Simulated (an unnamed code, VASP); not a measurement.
# HgTe: VASP beside the unnamed code

```xyz
4
Lattice="2.9778 -3.6062 0.0000 2.9778 3.6062 0.0000 0.0000 0.0000 5.5966" Properties=species:S:1:pos:R:3 pbc="T T T"
Hg    2.9778    1.2192    4.1974
Hg    2.9778   -1.2192    1.3991
Te    2.9778   -1.8515    4.1974
Te    2.9778    1.8515    1.3991
```

Alike in both runs: task single point; functional PBE; k mesh 10 × 10 × 8; occupations gaussian, width 0.1 eV; no spin polarisation.

```csv
,VASP,unnamed code
version,VASP 6.6.1,unnamed code
potentials or method,"VASP PAW PBE potentials, release 64 (Hg, Te)","scalar-relativistic, plane waves, PAW"
plane-wave cutoff (eV),520,420
valence electrons in the cell,36,72
```

```csv
,VASP,unnamed code,unnamed code less VASP
gap on the k mesh at the Fermi level (eV),none,none,-
pressure (GPa),2.5,2.4,-0.12
largest component of the traceless stress (GPa),3.54,3.46,-0.078
rms of the force components (eV/Å),0.129,0.124,-0.0050
```

Atom by atom the forces differ by 0.005 eV/Å (rms over components). A gap of «none» marks a metal or a gap that the smearing closes. The functional is the same, so the differences come from potentials, cutoffs and numerics. The two sets of potentials don't hold the same shells in valence.

The runs have no spin-orbit coupling, so splittings on Hg, Te are missing.

Run times:

|  | VASP | unnamed code |
| --- | --- | --- |
| wall time | not given | 63 s |
| run on | 1 core | 1 thread |
| processor | AMD EPYC 9R45 (Zen 5) | not recorded |
| launch command | `mpirun -np 1 vasp_std > vasp.out` | `dft run input.yaml --threads 1 --pin off --max-ram 1331MiB --backend cpu --events-out ev --progress --plain --runs-dir out` |

Each run was timed once on a shared host, so it is rough. A run may also have computed things that aren't shown. The unnamed code was a development build.
